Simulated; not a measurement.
## SnS under changes of volume

One of the cells (24.389 Å³/atom); the others are scaled copies at fixed shape and fractional positions:

```
CELL_PARAMETERS angstrom
0.00000 2.90000 2.90000
2.90000 0.00000 2.90000
2.90000 2.90000 0.00000
ATOMIC_POSITIONS crystal
Sn 0.50000 0.50000 0.50000
S 0.00000 0.00000 0.00000
```

Measurements of this composition are mostly on another form, of space group No. 62.

| Quantity | Value |
| --- | --- |
| Program | unnamed code |
| Functional | PBE0 |
| Potentials or basis | built-in PAW |
| Cutoff | 420 eV (not typed: the program's choice for these potentials) |
| k mesh | 4 × 4 × 4 |
| Occupations | fermi-dirac, width 0.05 eV |
| Spin | no spin polarisation |

```csv
volume (Å³/atom),energy over the lowest point (meV/atom),pressure (GPa),gap on the mesh (eV)
22.926,5.01,2.2,1.38
23.413,0.44,0.8,1.24
23.901,0.00,-0.5,1.10
24.389,?,?,?
24.877,9.77,-2.7,0.85
25.365,19.29,-3.6,0.73
25.852,31.55,-4.4,0.62
```

Task: What does the run at 24.389 Å³/atom give?

Result: Energy over the lowest point 3.21 meV/atom; pressure -1.6 GPa; gap on the mesh 0.97 eV.

Worked out: A Birch-Murnaghan fit of order 3 (a polynomial in V^(-2/3)) to the other rows has its minimum at 23.71 Å³/atom with B0 = V·E''(V) = 61 GPa and B' = 4.0. It gives 3.21 meV/atom at 24.389 Å³/atom, against the run's 3.21, and -dE/dV = -1.6 GPa, against -1.6. A straight line through the other rows of the gap, of slope -6.34 eV per unit of ln V (its deformation potential), gives 0.98 eV, against the run's 0.97.

Energies are extrapolated to zero smearing.

Caveats: all runs use coarse meshes; spin-orbit coupling is left out, which moves the levels of the heavy elements; the PAW data sets come from PBE, with cores solved anew for the run's functional, which leaves a small shift of forces and pressure; the thresholds are loose for stress.

A mesh can miss the band edges.

Timing: 7 timed runs behind this (PBE0 single point; inputs of 2 atoms) needed 16 to 17 s of wall time each (median 17 s), on 2 threads of AMD EPYC 7R43 (Zen 3). Launch command: `dft run input.yaml --threads 2 --pin off --max-ram 5632MiB --backend cpu --events-out ev --progress --plain --runs-dir out`. The hosts were shared with other jobs. The program was a development build.
